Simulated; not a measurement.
Bands of Cs$_{2}$O

```xyz
3
Lattice="2.1280 1.2286 6.3300 -2.1280 1.2286 6.3300 0.0000 -2.4572 6.3300" Properties=species:S:1:pos:R:3 pbc="T T T"
Cs    0.0000    0.0000    4.8614
Cs    0.0000    0.0000   14.1286
O     0.0000    0.0000    0.0000
```

Atom numbers follow the list: Cs1, Cs2, O3.

The cell is COD entry 9009127, as deposited and not checked against the literature; nothing was relaxed.

No spin–orbit coupling, which matters for the heavy atoms here.

Level of theory: DFT, PBE, all-electron LAPW, scalar-relativistic.

The runs use a Γ-centred 8×8×8 k mesh, Fermi–Dirac smearing of 0.03 eV, basis error target 1 meV/atom, no spin polarisation.

Points in fractions of the reciprocal vectors of this cell: Γ (0, 0, 0), T (0.5, 0.5, 0.5), H2 (0.808, 0.192, 0.5), H0 (0.5, -0.192, 0.192), L (0.5, 0, 0), S0 (0.346, -0.346, 0), S2 (0.654, 0, 0.346), F (0.5, 0, 0.5). The path joins them by straight lines in the order Γ–T–H2–H0–L–Γ–S0–S2–F; legs that retrace an earlier one aren't tabulated. Energies are in eV from the top of the valence band.

**Question.** Is there a gap, and where are the band edges?

**Answer.** 1.14 eV, indirect from L (0.5, 0, 0) to Γ.

**Question.** List the levels between -14 and 4.5 eV at the symmetry points.

**Answer.** 
Γ: -9.02, -8.01 (×2), -7.75 (×2), -7.60, -0.93, -0.62 (×2), 1.14, 3.60
T: -8.44, -8.30, -7.91 (×2), -7.86 (×2), -0.96, -0.60 (×2), 2.54, 3.10, 4.48
H2: -9.08, -8.90, -8.42, -8.27, -8.00, -7.91, -0.40, -0.16, -0.16, 3.03, 3.19, 3.55
H0: -9.08, -8.90, -8.42, -8.27, -8.00, -7.91, -0.40, -0.16, -0.16, 3.03, 3.19, 3.55
L: -8.93, -8.49, -8.41, -8.33, -8.27, -8.00, -0.54, -0.25, 0.00, 2.98, 3.32, 4.23, 4.42
S0: -9.02, -8.96, -8.38, -8.35, -7.95, -7.95, -0.35, -0.20, -0.15, 2.99, 3.22, 3.68
S2: -9.02, -8.96, -8.38, -8.35, -7.95, -7.95, -0.35, -0.20, -0.15, 2.99, 3.22, 3.68
F: -9.28, -8.79, -8.44, -8.13, -7.79, -7.77, -0.66, -0.35, -0.07, 2.37, 2.57, 3.28

Kohn–Sham gaps of semilocal functionals usually fall short of measured ones.

Time and hardware: the run behind this (3 atoms in its input) took 71 s of wall time on one thread (processor not recorded). Command: `dft run input.yaml --threads 1 --pin off --max-ram 3072MiB --backend cpu --events-out ev --progress --plain --runs-dir out`. The program was a development build.
